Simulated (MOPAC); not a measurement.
## HBr: one setting at a time in MOPAC

Simulated with MOPAC 23.2.5. This is a test of settings. The cell began as a measured structure and was relaxed with r2SCAN+rVV10 in plane waves (unnamed code). All runs are without spin polarisation.

Space group Cmc2_1 (No. 36), orthorhombic; a = 6.113 Å, b = 5.226 Å, c = 5.383 Å in the conventional setting, 21.49 Å³ an atom. H has 1 Br at 1.45 Å; Br has 1 H at 1.45 Å.

The base run uses PM7 on a cluster of 64 atoms.

```
PM7 1SCF GRADIENTS AUX(PRECISION=6) THREADS=1
crystal as a cluster of 2x2x2 conventional cells

H 3.056278 1 -2.299952 1 -4.390527 1
H 3.056278 1 -8.152084 1 -1.699136 1
Br 3.056278 1 -1.268424 1 -5.411519 1
Br 3.056278 1 -9.183612 1 -2.720128 1
H 3.056278 1 -2.299952 1 -9.773308 1
H 3.056278 1 -8.152084 1 -7.081918 1
Br 3.056278 1 -1.268424 1 -0.028737 1
Br 3.056278 1 -9.183612 1 -8.102909 1
H 3.056278 1 -7.525970 1 -4.390527 1
H 3.056278 1 -2.926066 1 -1.699136 1
Br 3.056278 1 -6.494442 1 -5.411519 1
Br 3.056278 1 -3.957594 1 -2.720128 1
H 3.056278 1 -7.525970 1 -9.773308 1
H 3.056278 1 -2.926066 1 -7.081918 1
Br 3.056278 1 -6.494442 1 -0.028737 1
Br 3.056278 1 -3.957594 1 -8.102909 1
H 6.112557 1 -4.912961 1 -4.390527 1
H 6.112557 1 -0.313057 1 -1.699136 1
Br 6.112557 1 -3.881433 1 -5.411519 1
Br 6.112557 1 -1.344585 1 -2.720128 1
H 6.112557 1 -4.912961 1 -9.773308 1
H 6.112557 1 -0.313057 1 -7.081918 1
[... 29 lines left out ...]
Br 0.000000 1 -1.344585 1 -2.720128 1
H 0.000000 1 -4.912961 1 -9.773308 1
H 0.000000 1 -0.313057 1 -7.081918 1
Br 0.000000 1 -3.881433 1 -0.028737 1
Br 0.000000 1 -1.344585 1 -8.102909 1
H 0.000000 1 -10.138979 1 -4.390527 1
H 0.000000 1 -5.539075 1 -1.699136 1
Br 0.000000 1 -9.107452 1 -5.411519 1
Br 0.000000 1 -6.570603 1 -2.720128 1
H 0.000000 1 -10.138979 1 -9.773308 1
H 0.000000 1 -5.539075 1 -7.081918 1
Br 0.000000 1 -9.107452 1 -0.028737 1
Br 0.000000 1 -6.570603 1 -8.102909 1
Tv 12.225114 1 0.000000 1 0.000000 1
Tv 0.000000 1 -10.452036 1 0.000000 1
Tv 0.000000 1 0.000000 1 -10.765563 1
```

Command: `mopac run.mop`. It took 4.7 s on 1 thread of Intel(R) Xeon(R) Platinum 8275CL CPU @ 3.00GHz (Skylake/Cascade Lake) (shared host), peak memory 0.042 GiB.

It converged with a gap of 12.33 eV. MOPAC's gap is a Hartree-Fock orbital gap, usually far wider than a measured one, and its energy is the heat of formation.

Each further run moved one setting: method (Hamiltonian); CUTOFP (reach of the lattice sums in Å); SCFCRT (SCF criterion); cluster (size of the cluster in conventional cells). Changes are from the base run, which isn't itself converged in every setting; energies of another Hamiltonian, functional, basis or charge aren't compared.

| setting | how it ended | gap change (eV) | energy change (meV/atom) | time (s) |
| --- | --- | --- | --- | --- |
| method = MNDOD | converged | -1.20 | – | 6.5 |
| method = MNDO | converged | -0.36 | – | 1.6 |
| CUTOFP = 40 | converged | 0.00 | 0.2 | 6.4 |
| method = AM1 | converged | -0.64 | – | 1.7 |
| SCFCRT = 1e-2 (poor on purpose) | converged | 0.00 | 0.0 | 4.5 |
| cluster = 1x1x1 (poor on purpose) | refused | – | – | 0.05 |

CUTOFP = 40 changes nothing that matters here. SCFCRT = 1e-2 changes nothing that matters here. With cluster = 1x1x1 nothing was computed: the program refuses so small a cluster.

The end of the log, shortened, for cluster = 1x1x1:

```
    NO.       ATOM           X           Y           Z
 General Reference for PM7:
 "Optimization of Parameters for Semiempirical Methods VI: More Modifications to the
           Empirical Formula: H4 Br4  =     8 atoms
          Excessive size of lattice vector summation
          To avoid this problem, pack atoms more tightly in the central unit cell (try MAKPOL)
          To over-ride this safety check, add keyword 'GEO-OK'
 *     Error and normal termination messages reported in this calculation     *
 * Excessive size of lattice vector summation                                 *
 * JOB ENDED NORMALLY                                                         *
 TOTAL JOB TIME:             0.00 SECONDS
 == MOPAC DONE ==
```

Spin-orbit coupling is left out.
